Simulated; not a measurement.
# ZrB under pressure

Computed with DFT PBE, scalar-relativistic, plane waves, PAW. Settings: 420 eV plane-wave cutoff, Γ-centred 14×14×14 mesh, Fermi-Dirac smearing of 0.15 eV. No spin polarisation. Phonons by linear response, acoustic sum rule imposed.

Relaxed structure:
```
Zr B
1.0
     0.00000    2.45325    2.45325
     2.45325    0.00000    2.45325
     2.45325    2.45325    0.00000
Zr B
1 1
Direct
  0.00000 0.00000 0.00000
  0.50000 0.50000 0.50000
```

In a metal, frequencies and elastic constants depend on the k mesh and the smearing, soft modes and shear constants most.

**Question.** The cell is relaxed again at 8 and 25 GPa. How do volume, gap and optical modes at Γ (cm⁻¹, counted from the lowest optical one; a degenerate one stands once) change?

**Answer.**
```csv
,0 GPa,8 GPa,25 GPa
V/V0,1.000,0.955,0.884
gap (eV),0.00,0.00,0.00
mode 1,427,458,510
```

Run times: 3 timed runs behind this (PBE phonon) needed 21 to 22 s of wall time each, on one thread of Arm Neoverse V2 or Intel Xeon Platinum 8488C (Sapphire Rapids). The hosts were shared with other jobs. The program was a development build.
